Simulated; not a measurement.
# GaP (P6_3mc): notebook

One crystal, GaP, is run at these levels: PBE; tasks: single point, equation of state.

Everything below comes from runs of the program. Logs are shortened: lines on timing, memory, paths and dates and some standing lists are left out, and cuts for length are marked.

**1. Starting point**

The structure is hexagonal, space group P6_3mc (No. 186). Conventional cell: a = 3.842 Å, b = 3.842 Å, c = 6.333 Å, α = 90.00°, β = 90.00°, γ = 120.00°. Ga (site symmetry 3m) has 4 P at 2.36 to 2.37 Å as nearest neighbours. P (site symmetry 3m) has 4 Ga at 2.36 to 2.37 Å as nearest neighbours.

Measurements of this composition are mostly on another form, of space group No. 216.

**2. Single point, PBE, 19.02 Å³/atom (volume scaled by 0.94)**

Input file input.yaml:

```yaml
crystal:
  lattice:
    - [3.7632944529, 0.0, 0.0]
    - [-1.8816472265, 3.2591085982, 0.0]
    - [0.0, 0.0, 6.2036529297]
  atoms:
    - { symbol: Ga, position: [0.3333333333, 0.6666666667, 5.449e-05] }
    - { symbol: Ga, position: [0.6666666667, 0.3333333333, 0.50005449] }
    - { symbol: P, position: [0.3333333333, 0.6666666667, 0.37394551] }
    - { symbol: P, position: [0.6666666667, 0.3333333333, 0.87394551] }
hamiltonian:
  xc: pbe
  pseudopotentials: { kind: nc, accuracy: stringent }
kpoints:
  mp_grid: { grid: [8, 8, 4] }
scf:
  occupations: { method: fermi_dirac, width: 0.05 }
output:
  forces: true
  stress: true
  eigenvalues: true
```

Potentials or basis: PseudoDojo stringent (PBE files).

Started as:

```bash
dft run input.yaml --threads 2 --pin off --max-ram 5120MiB --backend cpu --events-out ev --progress --plain --runs-dir out
```

Log:

```text
Warning: RAYON_NUM_THREADS=2 ignored (pool sized by the plan → 2); use --threads N
Engine: dft, aarch64-unknown-linux-gnu
Pseudopotentials: kind: nc
Pseudopotential: Ga, nc, valence charge 21, recommended cutoff 1551.049016 eV (normal), Ga.nc.paw (PseudoDojo's, or run here from an input of PseudoDojo's; its table is named by hamiltonian.pseudopotentials.accuracy)
Pseudopotential: P, nc, valence charge 5, recommended cutoff 598.650497 eV (normal), P.nc.paw (PseudoDojo's, or run here from an input of PseudoDojo's; its table is named by hamiltonian.pseudopotentials.accuracy)
Functional definition: PBE
  parameter kappa = 0.804
  parameter beta = 0.06672455060314922
  exchange = pbe_x(kappa = kappa, mu = beta*pi^2/3)
  correlation = pbe_c(beta = beta)
Crystal: 4 atoms, lattice volume = 76.088 Å³
Basis set: ecut = 1551.049016 eV, 10491 PW (Γ), exchange–correlation on 100×100×160 points (8 copies of the dense FFT grid, shifted against one another)
Bands: 32, of which v1, the nominal top of the filled ones, is band 26 counted from 1 (25 counted from 0)
Symmetry: 12 space group operations
Space group: P63mc (ITA 186), of the structure as read, at distance tolerance 4.2e-5 Å
k-points: 30 of 256 (time reversal used)
Non-local potential: Ga, projectors of the file, l = 0: 2, l = 1: 2, l = 2: 2
Non-local potential: P, projectors of the file, l = 0: 2, l = 1: 2, l = 2: 2
Initial density: superposition of atomic densities (chi_scale 0.1, normalization cell, long waves kept (reshape's long-wave potential 0.00 eV rms))
Initial wavefunctions: pseudopotential atomic-orbital guess
Functional: x = pbe(κ = 0.804, μ = 0.2195149727645171), c = pbe(β = 0.06672455060314922)
SCF iter   1: F=—  HF=-13893.450075 eV  |F-HF|=—  |Δ(HF+E_count)|=         —  Δρ=4.24e-2  dr2=1.39e0  ethr=3.10e-3  ⟨swp⟩=7.4  Hψ=4304  notcnv=0
preconditioner: auto → Resta (q_TF=auto, 2.561 Å⁻¹)  ε∞=4.0  [insulator: Δε(μ)=1.780 eV  Ē_g=14.836 eV  σ=0.050 eV  W_gap=1.00  n_scr=22 (ndim 8)  ℏωp=25.5 eV  f_vac=0.000  D(μ)=0.00/eV (n_scr^D=0)  ε∞_Penn≈4.0]
SCF iter   2: F=—  HF=-13893.203803 eV  |F-HF|=—  |Δ(HF+E_count)|=   2.46e-1  Δρ=2.46e-2  dr2=4.36e-1  ethr=2.67e-3  ⟨swp⟩=2.0  Hψ=1327  notcnv=0  defer=38
SCF iter   3: F=—  HF=-13893.122340 eV  |F-HF|=—  |Δ(HF+E_count)|=   8.15e-2  Δρ=3.32e-3  dr2=1.09e-2  ethr=8.38e-4  ⟨swp⟩=3.0  Hψ=1375  notcnv=0  defer=38
SCF iter   4: F=—  HF=-13893.127700 eV  |F-HF|=—  |Δ(HF+E_count)|=   5.36e-3  Δρ=1.26e-3  dr2=1.23e-3  ethr=2.10e-5  ⟨swp⟩=2.1  Hψ=1278  notcnv=0  defer=38
SCF iter   5: F=—  HF=-13893.129102 eV  |F-HF|=—  |Δ(HF+E_count)|=   1.40e-3  Δρ=7.80e-4  dr2=1.68e-4  ethr=2.36e-6  ⟨swp⟩=2.1  Hψ=1506  notcnv=0  defer=38
SCF iter   6: F=—  HF=-13893.129185 eV  |F-HF|=—  |Δ(HF+E_count)|=   8.26e-5  Δρ=1.39e-4  dr2=6.05e-6  ethr=3.23e-7  ⟨swp⟩=2.0  Hψ=1694  notcnv=0  defer=38
SCF iter   7: F=—  HF=-13893.129068 eV  |F-HF|=—  |Δ(HF+E_count)|=   1.17e-4  Δρ=3.54e-5  dr2=4.97e-7  ethr=1.16e-8  ⟨swp⟩=2.0  Hψ=1680  notcnv=0  defer=38
SCF iter   8: F=-13893.129068 eV  HF=-13893.129068 eV  |F-HF|=1.39e-8  |Δ(HF+E_count)|=   5.21e-7  Δρ=6.59e-6  dr2=1.94e-8  ethr=1.92e-10  ⟨swp⟩=11.7  Hψ=4628  notcnv=0
SCF 1 converged in 8 iterations: F = -13893.129068 eV  dr2 = 1.94e-8
SCF converged after 8 iterations
Free energy (F): -13893.129068 eV
Harris-Foulkes:  -13893.129068 eV  (|F-HF|=1.39e-8)
Internal energy: -13893.129068 eV  (E = F + TS)
E sigma→0 (E₀):  -13893.129068 eV
Entropy (-TS):   -0.000000 eV (-0.000 meV/atom)
Fermi energy:    9.885169 eV
--- Per-component energies (eV) ---
  E_band       = -1609.365728
  E_kinetic    = 6695.776281
  E_local      = -15933.239444  (includes V_loc(G=0)·N_el)
  E_nonlocal   = -3170.118019
  E_hartree    = 6248.344961
  E_xc         = -1521.390374
  E_vxc        = -1698.480420  (∫ρ·V_xc dr)
  E_ewald      = -6212.502473
  E_smearing   = -0.000000  (= −TS)
  E_closure    = -0.000000  (closes the sum)
  Σ components = -13893.129068   (vs F -13893.129068, Δ=0.00e0)
--- Forces (eV/Å), atoms counted from 1 ---
  atom   1  Ga     0.00000000    -0.00000000     0.02627610
  atom   2  Ga    -0.00000000     0.00000000     0.02627610
  atom   3  P      0.00000000    -0.00000000    -0.02625671
  atom   4  P     -0.00000000     0.00000000    -0.02625671
  max |Σ_I F_I| component: 3.88e-5 eV/Å
--- Stress (GPa, compression-positive) ---
        8.623671      -0.000000       0.000000
       -0.000000       8.623671       0.000000
        0.000000      -0.000000       8.670226
  P = ⅓ Tr σ = 8.6392 GPa (86.392 kbar)
--- Band table (eV; the first three rows and the last of 30) ---
  k-point 0: bands = ["-134.3764", "-134.3764", "-85.1111", "-85.1110", "-85.1103", "-85.1103", "-85.1102", "-85.1102", "-5.6805", "-5.5730", "-5.5673", "-5.5673", "-5.5500", "-5.5500", "-5.4668", "-5.4668", "-5.4415", "-5.4415", "-3.9109", "-1.6471", "2.0573", "7.8378", "7.8378", "8.9868", "9.1870", "9.1870", "10.7100", "11.5307", "12.7981", "12.7981", "13.2202", "14.7577"]
  k-point 1: bands = ["-134.3764", "-134.3764", "-85.1111", "-85.1110", "-85.1103", "-85.1103", "-85.1102", "-85.1102", "-5.6665", "-5.5912", "-5.5655", "-5.5655", "-5.5531", "-5.5531", "-5.4625", "-5.4625", "-5.4446", "-5.4446", "-3.6930", "-2.1997", "2.9996", "7.3514", "7.9958", "7.9958", "8.9340", "8.9340", "10.9171", "12.2540", "13.0166", "13.0166", "13.5615", "14.3391"]
  k-point 2: bands = ["-134.3764", "-134.3764", "-85.1111", "-85.1111", "-85.1102", "-85.1102", "-85.1102", "-85.1102", "-5.6308", "-5.6308", "-5.5600", "-5.5600", "-5.5600", "-5.5600", "-5.4530", "-5.4530", "-5.4530", "-5.4530", "-3.0743", "-3.0743", "5.0070", "5.0070", "8.4206", "8.4206", "8.4206", "8.4206", "11.5163", "11.5163", "13.5934", "13.5934", "13.5934", "13.5934"]
  k-point 29: bands = ["-134.3764", "-134.3764", "-85.1110", "-85.1110", "-85.1103", "-85.1103", "-85.1103", "-85.1103", "-5.6913", "-5.6913", "-5.5251", "-5.5251", "-5.5218", "-5.5218", "-5.4633", "-5.4633", "-5.4521", "-5.4521", "-0.9093", "-0.9093", "2.2061", "2.2061", "5.0865", "5.0865", "7.2556", "7.2556", "11.6952", "11.6952", "14.0607", "14.0607", "14.9814", "14.9814"]
```

Wall time 14 s (2 threads of Arm Neoverse V2, shared host); peak memory 0.68 GiB.

What came out:

| Quantity | Value |
| --- | --- |
| Free energy | -13893.1291 eV |
| Pressure | 8.6 GPa |
| Largest force | 0.026 eV/Å |
| Band gap on the k mesh | 1.44 eV, indirect (least direct gap 1.52 eV) |

**3. Single point, PBE, 19.43 Å³/atom (volume scaled by 0.96)**

Changes to input.yaml since step 2:

```diff
@@ -2,5 +2,5 @@
   lattice:
-    - [3.7632944529, 0.0, 0.0]
-    - [-1.8816472265, 3.2591085982, 0.0]
-    - [0.0, 0.0, 6.2036529297]
+    - [3.7897973998, 0.0, 0.0]
+    - [-1.8948986999, 3.2820608234, 0.0]
+    - [0.0, 0.0, 6.2473420659]
   atoms:
```

Potentials or basis: PseudoDojo stringent (PBE files).

Started as:

```bash
dft run input.yaml --threads 2 --pin off --max-ram 5120MiB --backend cpu --events-out ev --progress --plain --runs-dir out
```

Run time: 15 s. Hardware: 2 threads of Arm Neoverse V2, shared host; peak memory 0.69 GiB.

The run converged. Its results:

| Quantity | Value |
| --- | --- |
| Free energy | -13893.2046 eV |
| Pressure | 6.4 GPa |
| Largest force | 0.018 eV/Å |
| Band gap on the k mesh | 1.47 eV, direct |

**4. Single point, PBE, 19.83 Å³/atom (volume scaled by 0.98)**

Changes to input.yaml since step 3:

```diff
@@ -2,5 +2,5 @@
   lattice:
-    - [3.7897973998, 0.0, 0.0]
-    - [-1.8948986999, 3.2820608234, 0.0]
-    - [0.0, 0.0, 6.2473420659]
+    - [3.8159347595, 0.0, 0.0]
+    - [-1.9079673797, 3.3046964409, 0.0]
+    - [0.0, 0.0, 6.2904285451]
   atoms:
```

Started as:

```bash
dft run input.yaml --threads 2 --pin off --max-ram 5120MiB --backend cpu --events-out ev --progress --plain --runs-dir out
```

It took 16 s on 2 threads of Arm Neoverse V2, shared host; peak memory 0.7 GiB.

Results (log left out):

```yaml
Free_energy: -13893.2583 eV
Pressure: 4.3 GPa
Largest_force: 0.010 eV/Å
Band_gap_on_the_k_mesh: 1.42 eV, direct
```

**5. Single point, PBE, 20.24 Å³/atom**

Changes to input.yaml since step 4:

```diff
@@ -2,5 +2,5 @@
   lattice:
-    - [3.8159347595, 0.0, 0.0]
-    - [-1.9079673797, 3.3046964409, 0.0]
-    - [0.0, 0.0, 6.2904285451]
+    - [3.8417188846, 0.0, 0.0]
+    - [-1.9208594423, 3.3270261483, 0.0]
+    - [0.0, 0.0, 6.33293273]
   atoms:
@@ -21 +21,5 @@
   eigenvalues: true
+  write_density: true
+  write_potential: true
+  elf: true
+  volumetric_format: npy
```

Started as:

```bash
dft run input.yaml --threads 2 --pin off --max-ram 5120MiB --backend cpu --events-out ev --progress --plain --runs-dir out
```

It took 25 s on 2 threads of Arm Neoverse V2, shared host; peak memory 0.73 GiB.

The run converged. Its results:

```
Free energy            : -13893.2924 eV
Pressure               : 2.5 GPa
Band gap on the k mesh : 1.37 eV, direct
```

**6. Single point, PBE, 20.64 Å³/atom (volume scaled by 1.02)**

Changes to input.yaml since step 5:

```diff
@@ -2,5 +2,5 @@
   lattice:
-    - [3.8417188846, 0.0, 0.0]
-    - [-1.9208594423, 3.3270261483, 0.0]
-    - [0.0, 0.0, 6.33293273]
+    - [3.867161473, 0.0, 0.0]
+    - [-1.9335807365, 3.3490600762, 0.0]
+    - [0.0, 0.0, 6.3748739041]
   atoms:
@@ -21,5 +21 @@
   eigenvalues: true
-  write_density: true
-  write_potential: true
-  elf: true
-  volumetric_format: npy
```

Potentials or basis: PseudoDojo stringent (PBE files).

Started as:

```bash
dft run input.yaml --threads 2 --pin off --max-ram 5120MiB --backend cpu --events-out ev --progress --plain --runs-dir out
```

Run time: 17 s. Hardware: 2 threads of Arm Neoverse V2, shared host; peak memory 0.72 GiB.

The run converged. Its results:

| Property | Result |
| --- | --- |
| Free energy | -13893.3088 eV |
| Pressure | 0.8 GPa |
| Largest force | 0.004 eV/Å |
| Band gap on the k mesh | 1.32 eV, direct |

**7. Single point, PBE, 21.05 Å³/atom (volume scaled by 1.04)**

Changes to input.yaml since step 6:

```diff
@@ -2,5 +2,5 @@
   lattice:
-    - [3.867161473, 0.0, 0.0]
-    - [-1.9335807365, 3.3490600762, 0.0]
-    - [0.0, 0.0, 6.3748739041]
+    - [3.8922736148, 0.0, 0.0]
+    - [-1.9461368074, 3.3708078289, 0.0]
+    - [0.0, 0.0, 6.4162703492]
   atoms:
```

Started as:

```bash
dft run input.yaml --threads 2 --pin off --max-ram 5120MiB --backend cpu --events-out ev --progress --plain --runs-dir out
```

Run time: 18 s. Hardware: 2 threads of Arm Neoverse V2, shared host; peak memory 0.73 GiB.

The run converged. Its results:

```
Free energy            : -13893.3092 eV
Pressure               : -0.7 GPa
Largest force          : 0.010 eV/Å
Band gap on the k mesh : 1.27 eV, direct
```

**8. Single point, PBE, 21.45 Å³/atom (volume scaled by 1.06)**

Changes to input.yaml since step 7:

```diff
@@ -2,5 +2,5 @@
   lattice:
-    - [3.8922736148, 0.0, 0.0]
-    - [-1.9461368074, 3.3708078289, 0.0]
-    - [0.0, 0.0, 6.4162703492]
+    - [3.9170658349, 0.0, 0.0]
+    - [-1.9585329174, 3.3922785213, 0.0]
+    - [0.0, 0.0, 6.457139415]
   atoms:
```

Started as:

```bash
dft run input.yaml --threads 2 --pin off --max-ram 5120MiB --backend cpu --events-out ev --progress --plain --runs-dir out
```

It took 17 s on 2 threads of Arm Neoverse V2, shared host; peak memory 0.76 GiB.

It converged, with:

- Free energy: -13893.2955 eV
- Pressure: -2.0 GPa
- Largest force: 0.016 eV/Å
- Band gap on the k mesh: 1.22 eV, direct

**9. Equation of state, PBE**

Potentials or basis: PseudoDojo stringent.

No new run: the results of the series are fitted here.

Results:

```
Equilibrium volume                        : 20.85 Å³/atom
Bulk modulus at fixed shape and positions : 76 GPa
Pressure derivative of the bulk modulus   : 4.5
```

Energy against volume, from the lowest point:
| volume (Å³/atom) | energy (meV/atom) |
| --- | --- |
| 19.022 | 45.05 |
| 19.427 | 26.15 |
| 19.831 | 12.73 |
| 20.236 | 4.22 |
| 20.641 | 0.12 |
| 21.046 | 0.00 |
| 21.450 | 3.44 |

Caveat: the cell was scaled at fixed shape and fractional positions, which overstates the stiffness of a crystal with free parameters, most of all of layers and chains.
